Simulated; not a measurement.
Crystal: GdBi.

```xyz
2
Lattice="0.0000 3.1941 3.1941 3.1941 0.0000 3.1941 3.1941 3.1941 0.0000" Properties=species:S:1:pos:R:3 pbc="T T T"
Bi    3.1941    3.1941    3.1941
Gd    0.0000    0.0000    0.0000
```

The cell is a database's computed one.

Base run:

| Quantity | Value |
| --- | --- |
| Program | unnamed code |
| Functional | PBEsol |
| Potentials or basis | all-electron LAPW, scalar-relativistic |
| Cutoff | 200 eV (chosen from the basis error) |
| Basis error allowed | 0.001 eV/atom |
| k mesh | 7 × 7 × 7 |
| Occupations | fermi-dirac, width 0.05 eV |
| Spin | collinear spin, ferromagnetic start |
| Starting moments | [0.0, 7.0] μB |

Its results: pressure -2.2 GPa; net moment 6.98 μB per cell; site moments Bi -0.05; Gd +6.98 μB.

**Question.** The run is repeated on the same cell with these changes: functional from PBEsol to r2SCAN. What comes out?

**Answer.** Pressure -0.2 GPa; net moment 7.01 μB per cell; site moments Bi -0.10; Gd +7.08 μB.

Caveats: an open f shell can end in a state above the lowest.

Wall time of the runs with 2 atoms in the input: PBEsol band structure, 25 s; r2SCAN band structure, 37 s. They ran on 2 threads of Arm Neoverse V2. The times give a sense of scale, and aren't a controlled comparison. The hosts were shared, so the times are rough. The program was a development build.
